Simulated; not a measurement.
Cd on a Zn site in ZnO

All numbers are calculated (PBE, no spin polarisation, no spin-orbit coupling; PAW set soft_2, 420 eV, k-mesh 2×2×2 shifted by half a step), not measured.

The relaxed host crystal (Kohn–Sham gap 0.74 eV):

```
Zn O
1.0
     3.27939    0.00000    0.00000
    -1.63969    2.84003    0.00000
     0.00000    0.00000    5.29318
Zn O
2 2
Cartesian
  1.6397 0.9467 2.6498
  0.0000 1.8934 0.0032
  1.6397 0.9467 4.6564
  0.0000 1.8934 2.0099
```

Supercell of 36 atoms, rows of the matrix [[-1,-2,-1],[-1,1,-1],[2,1,-1]] times the cell vectors; Cd on a Zn site at (0.667, 0.333, 0.501) in fractions of the cell above. Atoms are relaxed at the host's cell.

Distances from the Cd atom (Å), by shell of the perfect crystal:

| shell | perfect crystal | relaxed, charge 0 |
| --- | --- | --- |
| 4 O | 2.00 | 2.18 (2.17 to 2.19) |
| 12 Zn | 3.27 (3.25 to 3.28) | 3.30 |
| 1 O | 3.29 | 3.27 |

| charge | gap of the cell on the mesh (eV) | carriers |
| --- | --- | --- |
| 0 | 1.90 | none in the bands |

On this mesh the host's own supercell has a gap of 1.98 eV.

Formation energy of the neutral defect: 1.10 eV, taking atoms from and to the elements' standard states (no corrections for gases), so it belongs to those chemical potentials alone.

Relaxed cell at charge 0:

```
ZnO Cd_Zn charge 0
1.0
     0.0000   -5.6801   -5.2932
    -4.9191    2.8400   -5.2932
     4.9191    2.8400   -5.2932
Cd Zn O
1 17 18
Direct
  0.3887 0.0554 0.0554
  0.0526 0.3910 0.0553
  0.3887 0.7193 0.3910
  0.3887 0.3910 0.7193
  0.0526 0.0553 0.3910
  0.7244 0.7193 0.0553
  0.7218 0.3884 0.3884
  0.0556 0.7223 0.7223
  0.7244 0.0553 0.7193
  0.4456 0.4500 0.1122
  0.1069 0.7736 0.1115
  0.4456 0.1122 0.4500
  0.4448 0.7736 0.7736
  0.1105 0.4444 0.4444
  0.7833 0.1122 0.1122
  0.7777 0.7771 0.4444
  0.1069 0.1115 0.7736
  0.7777 0.4444 0.7771
  0.2508 0.9175 0.9175
  0.9305 0.2638 0.9279
  0.2612 0.5972 0.2638
  0.2612 0.2638 0.5972
  0.9305 0.9279 0.2638
  0.5971 0.5972 0.9279
  0.5949 0.2616 0.2616
  0.9287 0.5954 0.5954
  0.5971 0.9279 0.5972
  0.3130 0.3412 0.9797
  0.9832 0.6498 0.9833
  0.3130 0.9797 0.3412
  0.3166 0.6498 0.6498
  0.9842 0.3176 0.3176
  0.6746 0.9797 0.9797
  0.6510 0.6509 0.3176
  0.9832 0.9833 0.6498
  0.6510 0.3176 0.6509
```

Caveats: semilocal functionals make gaps too small, which shifts levels too; small supercell, so energies and levels can be off by tenths of an eV; the atoms kept the symmetry of the start, so a distorted state could lie lower.

Cadmium replaces zinc as an isovalent d¹⁰ ion, so the neutral cell has no carriers in the bands, and the main response is to size. The four nearest oxygens move out from 2.00 to about 2.18 Å, while the zinc shell shifts only from 3.27 to 3.30 Å. The misfit is thus taken up largely by displaced oxygens and by strained Zn–O bonds and angles around them.

The positive formation energy of 1.10 eV describes an exchange with the two metals. It probably reflects the weaker binding of oxygen to cadmium than to zinc as well as strain, and so is no direct measure of solubility against CdO.

The smaller gap, 1.90 against 1.98 eV on the same mesh, agrees in direction with the known narrowing in (Zn,Cd)O, where the Cd 5s states help lower the conduction band. Because the shifted mesh misses the zone centre, where ZnO has its direct gap, this difference does not give the shift of the optical edge.

Run times: 4 of the runs behind this (inputs of 4 to 36 atoms) took 1.8 to 30 s of wall time each, on 8 threads of Arm Neoverse V1. Among them: PBE single point (36 atoms), 5 s; PBE cell relaxation (4 atoms), 7 s; PBE relaxation (36 atoms), 30 s. Launch command: `dft run input.yaml --threads 8 --pin off --max-ram 16384MiB --backend cpu --events-out ev --progress --plain --runs-dir out`. The times give a sense of scale, and aren't a controlled comparison. The machines were shared, so the times are rough. The program was a development build.
